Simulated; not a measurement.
Crystal: ZnNi.

```xyz
2
Lattice="2.7542 0.0000 0.0000 0.0000 2.7542 0.0000 0.0000 0.0000 3.2140" Properties=species:S:1:pos:R:3 pbc="T T T"
Zn    1.3771    1.3771    1.6070
Ni    0.0000    0.0000    0.0000
```

```yaml
Program: an electronic-structure code
Task: relaxation of cell and atoms
Functional: PBE
Potentials_or_basis: all-electron LAPW, scalar-relativistic
Basis_error_allowed: 0.001 eV/atom
k_mesh: 7 × 7 × 6
Occupations: fermi-dirac, width 0.05 eV
Spin: collinear spin, ferromagnetic start
Starting_moments: "[0.0, 1.0] μB"
```

At the start: volume 12.19 Å³/atom.

Q: How do energy, volume and symmetry change on relaxing?

A: Over 6 steps the energy falls by 2.5 meV/atom and the volume is 12.08 Å³/atom (-0.9 %); space group P4/mmm (No. 123, to 0.05 Å); moment 0.00 μB per cell.

Step by step:
```
step  energy change (eV)  largest force (eV/Å)  volume (Å³)
   1              0.0000                0.0000        24.38
   2             -0.0027                0.0000        24.24
   3             -0.0048                0.0000        24.07
   4             -0.0049                0.0000        24.11
   5             -0.0050                0.0000        24.15
   6             -0.0050                0.0000        24.15
```

Final structure:
```cif
data_structure
_symmetry_space_group_name_H-M 'P 1'
_symmetry_Int_Tables_number 1
_cell_length_a 2.7089
_cell_length_b 2.7089
_cell_length_c 3.2913
_cell_angle_alpha 90.000
_cell_angle_beta 90.000
_cell_angle_gamma 90.000
_cell_volume 24.15
loop_
_atom_site_label
_atom_site_type_symbol
_atom_site_fract_x
_atom_site_fract_y
_atom_site_fract_z
_atom_site_occupancy
Zn1 Zn 0.50000 0.50000 0.50000 1
Ni1 Ni 0.00000 0.00000 0.00000 1
```

Caveat: the k mesh is thin for a metal, which can move the energy by tens of meV per atom; the starting moments weren't kept.

Run time: the PBE cell relaxation behind this (2 atoms in its input) took 59 s of wall time on 2 threads of Arm Neoverse V1, with a peak memory of 0.46 GiB. Command: `dft run input.yaml --threads 2 --pin off --max-ram 6144MiB --backend cpu --events-out ev --progress --plain --runs-dir out`. The host was shared, so the time is rough. The program was a development build.
